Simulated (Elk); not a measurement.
Find the missing element

Cell vectors (Å):

```
0.0000 2.3650 2.3650
2.3650 0.0000 2.3650
2.3650 2.3650 0.0000
```

```
atom       a       b       c
  Zr  0.5000  0.5000  0.5000
   X  0.0000  0.0000  0.0000
```

Theory: PBEsol, all-electron APW+lo in Elk 11.2.3 with local patches, scalar-relativistic. k mesh 10×10×10, Fermi-Dirac smearing of 0.027 eV, RKmax 7.5, momentum cutoff 8 bohr⁻¹.

Directional Compton profiles J(p) of the electrons in bands (cores left out) of a crystal in the impulse approximation, Kohn-Sham momentum density, no correlation correction, a cell; Cartesian axes as in the cell vectors.

| Property | Result |
| --- | --- |
| Directions | 100, 110, 111 |

| momentum (bohr⁻¹) | profile first (bohr) |
| --- | --- |
| 0 | 7.238 |
| 0.25 | 7.01 |
| 0.5 | 6.376 |
| 0.75 | 4.721 |
| 1 | 3.213 |
| 1.25 | 2.365 |
| 1.5 | 1.212 |
| 1.75 | 0.718 |
| 2 | 0.462 |
| 2.25 | 0.317 |
| 2.5 | 0.253 |
| 2.75 | 0.19 |
| 3 | 0.141 |
| 3.25 | 0.123 |
| 3.5 | 0.115 |
| 3.75 | 0.105 |
| 4 | 0.09 |

Question: All X atoms are one element. Which one was computed?

Answer: C; the crystal is ZrC (Fm-3m, a database entry that needn't be its stable phase).

Known limits: the listed cell is idealised, measured hot or off later refinements; this read-out of Elk was held against a second program or published values on a few crystals only; anisotropy of a metal carries mesh noise.

The Elk run behind this (2 atoms in its input, one SCF iteration) took 83 s on one thread of Arm Neoverse N1. Launch command: `OMP_NUM_THREADS=1 elk`. The host was shared with other jobs, which can slow a run.
